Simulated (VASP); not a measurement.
RuF3:

```
Ru F
1.0
     3.09945   -4.46435    0.00000
     3.09945    4.46435    0.00000
    -1.25746    0.00000    6.16178
Ru F
2 6
Direct
  0.00000 0.00000 0.00000
  0.00000 0.00000 0.50000
  0.12732 0.32050 0.38406
  0.85255 0.14745 0.75000
  0.67950 0.87268 0.11594
  0.87268 0.67950 0.61594
  0.14745 0.85255 0.25000
  0.32050 0.12732 0.88406
```

The cell comes from a database or a generator and needn't be the stable form of this composition.

- Program: VASP 6.6.1
- Task: single point
- Functional: PBE
- Potentials or basis: VASP PAW PBE potentials, release 64 (Ru_pv, F)
- Cutoff: 520 eV
- k mesh: 6 × 6 × 5
- Occupations: fermi-dirac, width 0.05 eV
- Spin: no spin polarisation

On this cell: pressure -2.7 GPa; largest force 0.579 eV/Å; band gap on the k mesh none (metal or under the smearing width).

The same run follows on a disturbed copy (atoms moved at random, drawn with an rms of 0.05 Å):

```
Ru F
1.0
     3.09945   -4.46435    0.00000
     3.09945    4.46435    0.00000
    -1.25746    0.00000    6.16178
Ru F
2 6
Direct
  0.01009 0.00071 0.99457
  0.98745 0.00076 0.49372
  0.12337 0.31662 0.38528
  0.85288 0.14567 0.74759
  0.67493 0.87065 0.11848
  0.86530 0.68515 0.61918
  0.14081 0.84855 0.24158
  0.32131 0.13057 0.88661
```

Q: What does the disturbed cell give?

A: The energy (extrapolated to zero smearing) moves by +12.4 meV/atom; pressure -2.0 GPa; largest force 2.573 eV/Å; band gap on the k mesh none (metal or under the smearing width).

Forces in eV/Å, atoms in the order of the input:
```
Ru  -2.155  1.277  0.587
Ru  -0.801 -0.567 -0.035
F    0.540  0.211 -0.670
F    0.047 -0.342  0.078
F    1.106 -0.650  0.137
F    0.130  0.090  0.302
F    0.025  0.513  0.256
F    1.108 -0.532 -0.655
```

Stress tensor (GPa, compression positive):
```
 0.49  0.41 -1.35
 0.41 -1.06 -0.39
-1.35 -0.39 -5.32
```

Time and hardware: of two timed runs behind this (PBE single point; inputs of 8 atoms), the shorter needed 4.7 min of wall time and the longer 9.6 min, on one MPI rank of AMD EPYC 9R45 (Zen 5). Launch command: `mpirun -np 1 vasp_std > vasp.out`. The hosts were shared with other jobs, which can slow a run.
